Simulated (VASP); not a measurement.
Crystal: TlBi2.

```
CELL_PARAMETERS angstrom
5.70866 0.00000 0.00000
-2.85433 4.94385 0.00000
0.00000 0.00000 3.39376
ATOMIC_POSITIONS crystal
Bi 0.33333 0.66667 0.50000
Bi 0.66667 0.33333 0.50000
Tl 0.00000 0.00000 0.00000
```

The cell is a database's computed one.

| Item | Value |
| --- | --- |
| Program | VASP 6.6.1 |
| Task | relaxation of cell and atoms |
| Functional | revPBE |
| Potentials or basis | VASP PAW PBE potentials, release 64 (Bi_d, Tl_d) |
| Cutoff | 600 eV |
| k mesh | 6 × 6 × 8 |
| Occupations | fermi-dirac, width 0.05 eV |
| Spin | no spin polarisation |

At the start: pressure 1.9 GPa; volume 31.93 Å³/atom.

Task: How do energy, volume and symmetry change on relaxing?

Result: Over 8 steps the energy falls by 8.7 meV/atom and the volume is 33.44 Å³/atom (+4.7 %); space group P6/mmm (No. 191, to 0.05 Å).

The path:
| step | energy change (eV) | largest force (eV/Å) | pressure (GPa) | volume (Å³) |
| --- | --- | --- | --- | --- |
| 1 | 0.0000 | 0.0000 | 1.90 | 95.78 |
| 2 | -0.0252 | 0.0000 | -0.34 | 101.13 |
| 3 | -0.0259 | 0.0000 | 0.02 | 100.27 |
| 4 | -0.0259 | 0.0000 | 0.00 | 100.36 |
| 5 | -0.0259 | 0.0000 | -0.03 | 100.45 |
| 6 | -0.0261 | 0.0000 | -0.05 | 100.46 |
| 7 | -0.0261 | 0.0000 | -0.04 | 100.48 |
| 8 | -0.0261 | 0.0000 | 0.00 | 100.33 |

Final structure:
```
Bi Tl
1.0
     5.80938    0.00000    0.00000
    -2.90469    5.03107    0.00000
     0.00000    0.00000    3.43259
Bi Tl
2 1
Direct
  0.33333 0.66667 0.50000
  0.66667 0.33333 0.50000
  0.00000 0.00000 0.00000
```

Caveat: the PAW data sets were made with another functional, which shifts forces and pressure a little.

The revPBE cell relaxation behind this (3 atoms in its input) took 5.8 min on one MPI rank of Intel Xeon Platinum 8488C (Sapphire Rapids). Command: `mpirun -np 1 vasp_std > vasp.out`. The host was shared, so the time is rough.
